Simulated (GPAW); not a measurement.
Set up this calculation in GPAW 26.7.0, as an ASE script.

| Quantity | Value |
| --- | --- |
| Task | G0W0 quasiparticle levels |
| Functional | LDA |
| Potentials or basis | the program's PAW data sets (release 1.2.1) made for this functional |
| Cutoff | 450 eV |
| Basis | pw |
| k mesh | 4 × 4 × 3 |
| Occupations | fermi-dirac, width 0.001 eV |
| Spin | no spin polarisation |
| Response ecut | 150 eV |
| Frequency | ppa |
| Extrapolate | yes |
| Vertex | none |
| Qp bands | 2 |
| Integrate gamma | WS |
| All k | no |
| Domega0 | 0.15 eV |
| Maxiter | 150 |
| Response bands | 280 |

The system is SnS2 (Berndtite-2T).

```
Sn S
1.0
     3.63900    0.00000    0.00000
    -1.81950    3.15147    0.00000
     0.00000    0.00000    5.86800
Sn S
1 2
Direct
  0.00000 0.00000 0.00000
  0.66667 0.33333 0.75000
  0.33333 0.66667 0.25000
```

One way to write it, as run:

run.py

```python
import json
import numpy as np
from ase.dft.bandgap import bandgap
from ase.io import write
from ase.spacegroup import crystal
from gpaw import GPAW, PW
from gpaw.response.g0w0 import G0W0

# Sn 1a
# S 2d
atoms = crystal(['Sn', 'S'],
                basis=[[0.0, 0.0, 0.0],
                       [0.6666666667, 0.3333333333, 0.75]],
                spacegroup=164, setting=1,  # P-3m1
                cellpar=[3.639, 3.639, 5.868, 90.0, 90.0, 120.0],
                primitive_cell=True)

calc = GPAW(mode=PW(450),
            xc='LDA',
            kpts={'size': (4, 4, 3), 'gamma': True},
            occupations={'name': 'fermi-dirac', 'width': 0.001},
            nbands=24,
            convergence={'density': 1e-06},
            maxiter=150,
            txt='gpaw.txt')
atoms.calc = calc
energy = atoms.get_potential_energy()
calc.write('gs.gpw')
write('result.traj', atoms)
print(f'Energy: {energy:.6f} eV')
print('Fermi level:', round(calc.get_fermi_level(), 4), 'eV')
print(f'Gap: {bandgap(calc)[0]:.4f} eV, direct: {bandgap(calc, direct=True)[0]:.4f} eV')

calc.diagonalize_full_hamiltonian(nbands=284)
calc.write('full.gpw', mode='all')

ibz = calc.get_ibz_k_points()
gap, vbm, cbm = bandgap(calc, output=None)
gap, direct, _ = bandgap(calc, direct=True, output=None)
gamma = int(np.abs(ibz).sum(1).argmin())
kpts = sorted({gamma, vbm[1], cbm[1], direct[1]})
gw = G0W0(calc='full.gpw',
          filename='gw',
          ecut=150,
          ecut_extrapolation=True,
          relbands=(-2, 2),
          kpts=kpts,
          integrate_gamma='WS',
          ppa=True)
gw.calculate()
results = {mode: {key: np.asarray(r[key]).tolist() for key in ['f', 'eps', 'vxc', 'exx', 'sigma', 'Z', 'qp', 'sigma_eskn']}
           for mode, r in gw.all_results.items()}
json.dump({'kpts': ibz[kpts].tolist(), 'results': results}, open('gw.json', 'w'))
for mode, r in results.items():
    f, qp = np.array(r['f']), np.array(r['qp'])
    print(mode, 'quasiparticle energies (eV):')
    print(qp.round(3))
    print(mode, 'gap:', round(qp[f < 0.5].min() - qp[f > 0.5].max(), 4), 'eV')
```

Potentials or basis: the program's PAW data sets (release 1.2.1) made for this functional, pw.

Command:

```sh
$ OMP_NUM_THREADS=1 python run.py
```

Results of the run:

The band gap on the k mesh, mean-field level is 1.24 eV, indirect (least direct gap 1.72 eV). The quasiparticle gap is 2.35 eV and the least direct quasiparticle gap is 2.84 eV.

Caveat: the k mesh is coarse (spacing up to 0.50 Å⁻¹), so the values aren't converged; the quasiparticle gap is taken among the few k points that were corrected; the long-wavelength limit can be off by a per cent or two; spin-orbit coupling is left out, which moves the levels of the heavy elements; an odd mesh through Γ misses points on the zone boundary, where band edges often lie.

Run time: 12 min on 1 thread of Arm Neoverse V1, on a shared host, peak memory 0.46 GiB.
